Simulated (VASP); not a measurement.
# YAs (Fm-3m) in VASP: notebook, part 2 of 2

VASP 6.6.1. The steps go on from the part before.

### Step 5. Single point, PBE (strained and moved within a subgroup)

The input, INCAR:

```
SYSTEM = YAs
PREC = Accurate ; ENCUT = 520
EDIFF = 1E-6 ; ISMEAR = 0
SIGMA = 0.1 ; LREAL = .False.
LASPH = .True. ; NELM = 100
ALGO = Fast ; ISIF = 2
LWAVE = .False. ; LCHARG = .True.
GGA = PE ; LELF = .True.
LVHAR = .True. ; NBANDS = 15
```

The input, KPOINTS:

```
Automatic mesh
0
Gamma
  12 12 12
  0 0 0
```

The input, POSCAR:

```
YAs
1.0
    0.0000000000      3.0094432500      3.0094432500
    3.1537171600      0.0293060900      2.9801371600
    3.0420473600      2.8684673600      0.1409758900
Y As
1 1
Direct
    0.0244419904      0.0000000000      0.0000000000
    0.4755580096      0.5000000000      0.5000000000
```

Potentials or basis: VASP PAW PBE potentials, release 64 (Y_sv, As).

Started as:

```sh
$ cat potpaw_PBE.64/Y_sv/POTCAR potpaw_PBE.64/As/POTCAR > POTCAR
$ mpirun -np 1 vasp_std > vasp.out
```

OUTCAR:

```text
SYSTEM = YAs
   PREC = Accurate
   ENCUT = 520
   EDIFF = 1E-6
   ISMEAR = 0
   LREAL = .False.
   LASPH = .True.
   NELM = 100
   ISIF = 2
   GGA = PE

 ion  position               nearest neighbor table
   1  0.024  0.000  0.000-   2 2.78   2 2.78   2 3.08   2 3.08   2 3.11   2 3.11
   2  0.476  0.500  0.500-   1 2.78   1 2.78   1 3.08   1 3.08   1 3.11   1 3.11

  LATTYP: Found a base centered monoclinic cell.
 ALAT       =     7.2037926122
 B/A-ratio  =     0.5907992759
 C/A-ratio  =     0.5575858669
 COS(beta)  =    -0.5117609372

  Lattice vectors:

 A1 = (   3.0420473600,  -0.1409758900,  -2.8684673600)
 A2 = (   3.0420473600,   2.8684673600,   0.1409758900)
 A3 = (   0.1116698000,  -2.8391612700,   2.8391612700)

Analysis of symmetry for initial positions (statically):
=====================================================================
 Subroutine PRICEL returns:
 Original cell was already a primitive cell.

 Routine SETGRP: Setting up the symmetry group for a
 base centered monoclinic supercell.

 Subroutine GETGRP returns: Found  2 space group operations
 (whereof  2 operations were pure point group operations)
 out of a pool of  4 trial point group operations.

The static configuration has the point symmetry C_2 .

Analysis of symmetry for dynamics (positions and initial velocities):
=====================================================================
 Subroutine PRICEL returns:
 Original cell was already a primitive cell.

 Routine SETGRP: Setting up the symmetry group for a
 base centered monoclinic supercell.

 Subroutine GETGRP returns: Found  2 space group operations
 (whereof  2 operations were pure point group operations)
 out of a pool of  4 trial point group operations.

The dynamic configuration has the point symmetry C_2 .

 Subroutine INISYM returns: Found  2 space group operations
 (whereof  2 operations are pure point group operations),
 and found     1 'primitive' translations

----------------------------------------------------------------------------------------

                                     Primitive cell

  volume of cell :      52.9009

  direct lattice vectors                    reciprocal lattice vectors
     0.000000000  3.009443250  3.009443250    -0.161515081  0.162967335  0.169320041
     3.153717160  0.029306090  2.980137160     0.155162375 -0.173056927  0.173056927
     3.042047360  2.868467360  0.140975890     0.167867786  0.179409633 -0.179409633

  length of vectors
     4.255995459  4.339125288  4.183542917     0.285157412  0.289780542  0.304228905

  position of ions in fractional coordinates (direct lattice)
     0.024441990  0.000000000  0.000000000
     0.475558010  0.500000000  0.500000000

  ion indices of the primitive-cell ions
   primitive index   ion index
                 1           1
                 2           2

----------------------------------------------------------------------------------------

 KPOINTS: Automatic mesh

Automatic generation of k-mesh.
 Grid dimensions read from file:
 generate k-points for:   12   12   12

 Generating k-lattice:

  Cartesian coordinates                     Fractional coordinates (reciprocal lattice)
    -0.013459590  0.013580611  0.014110003     0.083333333 -0.000000000 -0.000000000
[... 44 lines left out ...]
   dimension x,y,z NGX =    32 NGY =   32 NGZ =   32
   dimension x,y,z NGXF=    64 NGYF=   64 NGZF=   64
   ions per type =               1   1
   NGX,Y,Z   is equivalent  to a cutoff of  12.50, 12.26, 12.72 a.u.
   NGXF,Y,Z  is equivalent  to a cutoff of  25.00, 24.52, 25.43 a.u.
 SYSTEM =  YAs
   PREC   = accura    normal or accurate (medium, high low for compatibility)
   ISTART =      0    job   : 0-new  1-cont  2-samecut
   ICHARG =      2    charge: 1-file 2-atom 10-const
   ISPIN  =      1    spin polarized calculation?
   LNONCOLLINEAR =      F non collinear calculations
   LSORBIT =      F    spin-orbit coupling
   LASPH  =      T    aspherical Exc in radial PAW
   ENCUT  =  520.0 eV  38.22 Ry    6.18 a.u.   7.91  8.07  7.78*2*pi/ulx,y,z
   NELM   =    100;   NELMIN=  2; NELMDL= -5     # of ELM steps
   EDIFF  = 0.1E-05   stopping-criterion for ELM
   LREAL  =      F    real-space projection
   EDIFFG = 0.1E-04   stopping-criterion for IOM
   NSW    =      0    number of steps for IOM
   IBRION =     -1    ionic relax: 0-MD 1-quasi-New 2-CG
   NFREE  =      0    steps in history (QN), initial steepest desc. (CG)
   ISIF   =      2    stress and relaxation
   ISYM   =      2    0-nonsym 1-usesym 2-fastsym
   POTIM  = 0.5000    time-step for ionic-motion
   TEBEG  =    0.0;   TEEND  =   0.0 temperature during run
   PSTRESS=    0.0 pullay stress
   NELECT =      16.0000    total number of electrons
   NUPDOWN=      -1.0000    fix difference up-down
   EMIN   =  10.00;   EMAX   =-10.00  energy-range for DOS
   EFERMI =   0.00;   METHOD = LEGACY
   ISMEAR =     0;   SIGMA  =   0.10  broadening in eV -4-tet -1-fermi 0-gaus
   EFERMI_NEDOS =   21; number of points for ismear=-14 and -15
   IALGO  =     68    algorithm
   IMIX   =      4    mixing-type and parameters
     AMIX     =   0.40;   BMIX     =  1.00
     AMIX_MAG =   1.60;   BMIX_MAG =  1.00
  volume/ion in A,a.u.               =      26.45       178.50
  Fermi-wavevector in a.u.,A,eV,Ry     =   1.098906  2.076631 16.430312  1.207594
  Thomas-Fermi vector in A             =   2.235291
   LORBIT       =      0    0 simple, 1 ext, 2 COOP (PROOUT), +10 PAW based schemes
   GGA     = PE    functional components
   LHFCALC =     F    Hartree Fock is set to
   AEXX    =    0.0000 exact exchange contribution
   IVDW    =     0    specifies the selected vdW correction
   LEPSILON=     F    determine dielectric tensor
   LRPA    =     F    only Hartree local field effects (RPA)
 non-spin polarized calculation
 RMM-DIIS sequential band-by-band and
 Gauss-broadening in eV      SIGMA  =   0.10
  energy-cutoff  :      520.00
  volume of cell :       52.90
 maximum number of plane-waves:      1444
   NGX = 15   NGY = 17   NGZ = 15

 number of electron      16.0000000 magnetization

 Free energy of the ion-electron system (eV)
  ---------------------------------------------------
  ext. energy  EPLUGINS =         0.00000000
  ---------------------------------------------------
  free energy    TOTEN  =       -14.01020518 eV

  energy without entropy =      -14.00954718  energy(sigma->0) =      -14.00987618

 E-fermi :   3.6887     XC(G=0):  -9.6511

 val. band max:        3.6548384479   @ k =   0.0833   0.0000  -0.0000
 cond. band min:       3.7037108378   @ k =   0.0000   0.0833   0.0000
 fundamental gap:      0.0488723899
 Fermi energy:         3.6887466578

 k-point     1 :       0.0000    0.0000    0.0000
  band No.  band energies     occupation
      1     -39.1591      2.00000
      2     -19.1117      2.00000
      3     -19.0802      2.00000
      4     -19.0683      2.00000
      5      -7.1332      2.00000
      6       3.3911      1.99997
      7       3.5631      1.92436
      8       3.9367      0.00045
      9       4.9617      0.00000
     10       5.1917      0.00000
     11       5.1935      0.00000
     12       5.5644      0.00000
     13       6.1583      0.00000
     14       6.8869      0.00000
[... 401 lines left out ...]
      2     -19.1756      2.00000
      3     -19.1188      2.00000
      4     -19.0958      2.00000
      5      -6.3979      2.00000
      6       0.5911      2.00000
      7       2.0482      2.00000
      8       2.6194      2.00000
      9       4.7740      0.00000
     10       6.3471      0.00000
     11       6.6534      0.00000
     12       7.7630      0.00000
     13       8.0577      0.00000
     14      10.6783      0.00000
     15      11.8921      0.00000

 [... further k-points ...]

------------------------ aborting loop because EDIFF is reached ----------------------------------------

  FORCE on cell =-STRESS in cart. coord.  units (eV):
  Direction    XX          YY          ZZ          XY          YZ          ZX
  --------------------------------------------------------------------------------------
  -------------------------------------------------------------------------------------
  Total       -2.5425800     -0.1016671     -0.1016671      0.3840890     -0.8884186     -0.3840889
  in kB      -77.0055582     -3.0791286     -3.0791286     11.6326673    -26.9069878    -11.6326637
  external PRESSURE =     -27.7212718 kB  Pullay stress =       0.0000000 kB

 VOLUME and BASIS-vectors are now :
 -----------------------------------------------------------------------------
  energy-cutoff  :      520.00
  volume of cell :       52.90
      direct lattice vectors                 reciprocal lattice vectors
     0.000000000  3.009443250  3.009443250    -0.161515081  0.162967335  0.169320041
     3.153717160  0.029306090  2.980137160     0.155162375 -0.173056927  0.173056927
     3.042047360  2.868467360  0.140975890     0.167867786  0.179409633 -0.179409633

 POSITION                                       TOTAL-FORCE (eV/Angst)
 -----------------------------------------------------------------------------------
      0.00000      0.07356      0.07356         0.000000     -0.690035     -0.690035
      3.09788      2.88005      2.99172        -0.000000      0.690035      0.690035
 -----------------------------------------------------------------------------------
    total drift:                               -0.000000      0.000169      0.000169

  FREE ENERGIE OF THE ION-ELECTRON SYSTEM (eV)
  ---------------------------------------------------
  free  energy   TOTEN  =       -14.0102051805 eV

  energy  without entropy=      -14.0095471818  energy(sigma->0) =      -14.00987618
```

Run time: 4.8 min. Hardware: 1 thread of Intel Xeon 6975P-C (Granite Rapids), shared host; peak memory 0.56 GiB.

What came out:

```yaml
Free_energy: -14.0102 eV
Pressure: -2.8 GPa
Largest_force: 0.976 eV/Å
Band_gap_on_the_k_mesh: none (metal or under the smearing width)
```

Forces on the atoms (eV/Å):
```
Y    0.000 -0.690 -0.690
As   0.000  0.690  0.690
```

Stress tensor (GPa, compression positive):
```
-7.70  1.16 -1.16
 1.16 -0.31 -2.69
-1.16 -2.69 -0.31
```

Levels at points of the mesh, in eV from the Fermi level:
| k point | band 6 | band 7 | band 8 | band 9 | band 10 | band 11 |
| --- | --- | --- | --- | --- | --- | --- |
| (0.00, 0.00, 0.00) | -0.30 | -0.13 | 0.25 | 1.27 | 1.50 | 1.50 |
| (0.50, 0.00, 0.00) | -4.24 | -2.07 | -1.69 | 3.05 | 3.15 | 3.39 |
| (0.00, 0.50, 0.00) | -4.20 | -2.08 | -1.73 | 2.88 | 3.16 | 3.40 |
| (0.50, 0.50, 0.00) | -2.72 | -1.26 | -0.93 | -0.13 | 2.77 | 3.42 |
| (0.00, 0.00, 0.50) | -4.09 | -2.20 | -2.20 | 2.99 | 3.38 | 3.50 |
| (0.00, 0.50, 0.50) | -3.01 | -1.38 | -0.52 | 0.06 | 2.88 | 3.52 |

### Step 6. Single point, PBE (Y replaced by Sc, lengths x 0.961, strained and moved within the space group)

The input, INCAR:

```
PREC = Accurate ; ENCUT = 520
EDIFF = 1E-6 ; ISMEAR = 0
SIGMA = 0.1 ; LREAL = F
LASPH = T ; NELM = 100
ALGO = Normal ; ISIF = 2
LWAVE = F ; LCHARG = F
GGA = PE ; NBANDS = 15
```

The input, KPOINTS:

```
regular mesh
0
Gamma
  6 6 6
```

The input, POSCAR:

```
ScAs
1.0
    0.0000000000      2.6841341071      2.6841341071
    2.6841341071      0.0000000000      2.6841341071
    2.6841341071      2.6841341071      0.0000000000
Sc As
1 1
Direct
    0.0000000000      0.0000000000      0.0000000000
    0.5000000000      0.5000000000      0.5000000000
```

Potentials or basis: VASP PAW PBE potentials, release 64 (Sc_sv, As).

Started as:

```sh
$ cat potpaw_PBE.64/Sc_sv/POTCAR potpaw_PBE.64/As/POTCAR > POTCAR
$ mpirun -np 1 vasp_std > vasp.out
```

It took 8.8 s on 1 thread of Intel Xeon 6975P-C (Granite Rapids), shared host; peak memory 0.15 GiB.

The run converged. Its results:

```yaml
Free_energy: -13.6105 eV
Pressure: 6.4 GPa
Band_gap_on_the_k_mesh: none (metal or under the smearing width)
```

Levels at points of the mesh, in eV from the Fermi level:
| k point | band 5 | band 6 | band 7 | band 8 | band 9 | band 10 | band 11 | band 12 |
| --- | --- | --- | --- | --- | --- | --- | --- | --- |
| (0.00, 0.00, 0.00) | -11.63 | 1.27 | 1.27 | 1.27 | 1.31 | 1.31 | 1.31 | 1.76 |
| (0.50, 0.00, 0.00) | -9.77 | -4.80 | -1.78 | -1.78 | 2.93 | 2.93 | 3.42 | 4.55 |
| (0.50, 0.50, 0.00) | -9.96 | -3.57 | -0.67 | -0.67 | -0.40 | 2.48 | 3.39 | 3.39 |

### Step 7. Overview

| potentials or basis | cell | k mesh | gap on the mesh (eV) | pressure (GPa) |
| --- | --- | --- | --- | --- |
| VASP PAW PBE potentials, release 64 (Y_sv, As) | as given | 6 × 6 × 6 | none | 1.8 |
| VASP PAW PBE potentials, release 64 (Y_sv, As) | the database's cell and atoms | 12 × 12 × 12 | none | 1.6 |
| VASP PAW PBE potentials, release 64 (Y_sv, As) | strained and moved within a subgroup | 12 × 12 × 12 | none | -2.8 |
| VASP PAW PBE potentials, release 64 (Sc_sv, As) | Y replaced by Sc, lengths x 0.961, strained and moved within the space group | 6 × 6 × 6 | none | 6.4 |

Alike in all rows: task single point; level PBE; no spin polarisation; cutoff (eV) 520; smearing gaussian 0.1 eV.

Total energies depend on the potentials used, so only differences within one code and one set of settings carry meaning.
